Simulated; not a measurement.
## AlN with Ge replacing N: what each run costs

AlN with Ge replacing N, cell charge -1. Cell: 32 atoms, space group P3m1, a = 6.226 Å, b = 6.226 Å, c = 9.962 Å, α = 90.00°, β = 90.00°, γ = 120.00°.

All runs are DFT with the program on 1 thread of Arm Neoverse V1 (aarch64; 8 cores open to the job, memory cap 3.0 GiB, no GPU), a shared host.

Problem. Rank the runs by wall time, shortest first.
A. relaxation of the ions, PBE, 420 eV, 4×4×2 k-points, smearing 0.01 eV
B. single point, PBE, 420 eV, 4×4×2 k-points, smearing 0.01 eV
C. single point at relaxed positions, r2SCAN, 500 eV, 4×4×2 k-points, smearing 0.01 eV

Solution. B (42 s, 0.66 GiB), C (91 s, 1.3 GiB), A (2.2 min, 0.73 GiB).
